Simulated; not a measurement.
I: the effect of target pressure

The system is I.

```
I
1.0
     0.00000    2.36560    3.90984
     2.19225    0.00000    3.90984
     2.19225    2.36560    0.00000
I
1
Cartesian
  0.0000 0.0000 0.0000
```

Alike in all runs:

```yaml
Program: an electronic-structure code
Task: relaxation of cell and atoms
Functional: r2SCAN
Potentials_or_basis: built-in PAW
Cutoff: "500 eV (not typed: the program's choice for these potentials)"
k_mesh: 9 × 9 × 9
Occupations: fermi-dirac, width 0.05 eV
Spin: no spin polarisation
```

Each run relaxes the cell or the atoms first.

```tsv
target pressure	relaxed volume (Å³/atom)
0 GPa	40.55
2 GPa	?
5 GPa	32.74
10 GPa	29.72
20 GPa	26.27
30 GPa	24.12
```

Problem. What does the run with target pressure 2 GPa give?

Solution. Relaxed volume 36.06 Å³/atom.

Worked out: A parabola through the other rows of the relaxed volume, of slope -1.09 Å³/atom per GPa there, gives 37.27 Å³/atom, against the run's 36.06.

Caveats: the plane-wave basis is chosen anew once the cell has moved, so the energies of steps on either side of that aren't comparable; an odd number of electrons without spin polarisation forces a metal; a magnetic or distorted state may lie lower; the PAW data sets come from PBE, with cores solved anew for the run's functional, which leaves a small shift of forces and pressure; the volume moved by over 15 % (some runs).

Run times: 6 timed runs behind this (r2SCAN cell relaxation) needed 12 to 58 s of wall time each (median 49 s), on 2 threads of Intel Xeon Platinum 8259CL (Skylake/Cascade Lake). Launch command: `dft run input.yaml --threads 2 --pin off --max-ram 5632MiB --backend cpu --events-out ev --progress --plain --runs-dir out`. The hosts were shared with other jobs. The program was a development build.
